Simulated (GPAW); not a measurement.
CdS (Greenockite):

```
CELL_PARAMETERS angstrom
4.15000 0.00000 0.00000
-2.07500 3.59401 0.00000
0.00000 0.00000 6.73700
ATOMIC_POSITIONS crystal
Cd 0.66667 0.33333 0.50000
Cd 0.33333 0.66667 0.00000
S 0.66667 0.33333 0.87500
S 0.33333 0.66667 0.37500
```

```yaml
Program: GPAW 26.7.0
Task: relaxation of cell and atoms
Functional: PBEsol
Dispersion: D3(BJ)
Potentials_or_basis: PAW data sets generated in the run's folder for this functional
Cutoff: 600 eV
Basis: pw
k_mesh: 5 × 5 × 3
Occupations: fermi-dirac, width 0.05 eV
Spin: no spin polarisation
```

At the start: pressure -2.9 GPa; volume 25.12 Å³/atom.

**Question.** How do energy, volume and symmetry change on relaxing?

**Answer.** Over 6 steps the energy falls by 11.0 meV/atom and the volume is 23.94 Å³/atom (-4.7 %); space group P6_3mc (No. 186, to 0.05 Å).

Step by step:
| step | energy change (eV) | largest force (eV/Å) | pressure (GPa) | volume (Å³) |
| --- | --- | --- | --- | --- |
| 1 | 0.0000 | 0.0614 | -2.89 | 100.48 |
| 2 | -0.0085 | 0.0516 | -2.63 | 100.00 |
| 3 | -0.0436 | 0.0488 | 0.15 | 95.54 |
| 4 | -0.0440 | 0.0332 | -0.06 | 95.84 |
| 5 | -0.0441 | 0.0241 | -0.07 | 95.85 |
| 6 | -0.0442 | 0.0013 | -0.02 | 95.78 |

Final structure:
```
CELL_PARAMETERS angstrom
4.08163 0.00000 0.00000
-2.04082 3.53480 0.00000
0.00000 0.00000 6.63856
ATOMIC_POSITIONS crystal
Cd 0.66667 0.33333 0.49926
Cd 0.33333 0.66667 0.99926
S 0.66667 0.33333 0.87573
S 0.33333 0.66667 0.37574
```

Caveat: the real-space grid changes only in steps as the cell moves.

Run time: the PBEsol+D3(BJ) cell relaxation behind this (4 atoms in its input) needed 3.4 min (wall time) on one thread of Arm Neoverse N1. The host was shared with other jobs, which can slow a run.
